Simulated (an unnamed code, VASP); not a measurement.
## Two plane-wave programs on CoPtO2

```xyz
8
Lattice="2.8102 0.0000 0.0000 -1.4051 2.4337 0.0000 0.0000 0.0000 24.8115" Properties=species:S:1:pos:R:3 pbc="T T T"
O     0.0000    0.0000    7.5000
O     1.4051    0.8112    9.4265
O     1.4051    0.8112   13.3989
O     0.0000    1.6225   15.3253
Co    0.0000    1.6225    8.4632
Co    0.0000    0.0000   14.3621
Pt    1.4051    0.8112   11.4127
Pt    0.0000    1.6225   17.3115
```

Alike in both runs: task single point; functional PBEsol; k mesh 12 × 12 × 1; occupations gaussian, width 0.1 eV; no spin polarisation.

|  | VASP | unnamed code |
| --- | --- | --- |
| version | VASP 6.6.1 | unnamed code |
| potentials or method | VASP PAW PBE potentials, release 64 (O, Co, Pt) | scalar-relativistic, plane waves, PAW |
| plane-wave cutoff (eV) | 520 | 420 |
| valence electrons in the cell | 62 | 94 |

The unnamed code gave:

```
gap on the k mesh at the Fermi level (eV) : none
rms of the force components (eV/Å)        : 0.469
```

Problem. What did VASP give for the same quantities?

Solution. gap on the k mesh at the Fermi level (eV): none; rms of the force components (eV/Å): 0.465.

A gap of «none» marks a metal or a gap that the smearing closes. With one functional, cell and mesh, what is left measures potentials, basis and numerics. The two sets of potentials don't hold the same shells in valence.

Caveats: the PAW data sets were made with another functional, which shifts forces and pressure a little (VASP); the run has no spin polarisation; semilocal functionals often make such compounds metallic where correlation or magnetic order opens a gap, which also shifts bond lengths. Spin-orbit coupling is left out, which matters for the levels of Pt. Spin polarisation is off, so any magnetic state and its effect on volume and gap are missing.

Run times:

|  | VASP | unnamed code |
| --- | --- | --- |
| wall time | not given | 22 s |
| run on | 1 core | 1 thread |
| processor | Intel Xeon 6975P-C (Granite Rapids) | Intel Xeon at 2.7 GHz |
| launch command | `mpirun -np 1 vasp_std > vasp.out` | `dft run input.yaml --threads 1 --pin off --max-ram 2560MiB --backend cpu --events-out ev --progress --plain --runs-dir out` |

Each run was timed once on a shared host, so it is rough. A run may also have computed things that aren't shown. The unnamed code was a development build. These times show the scale of the cost.
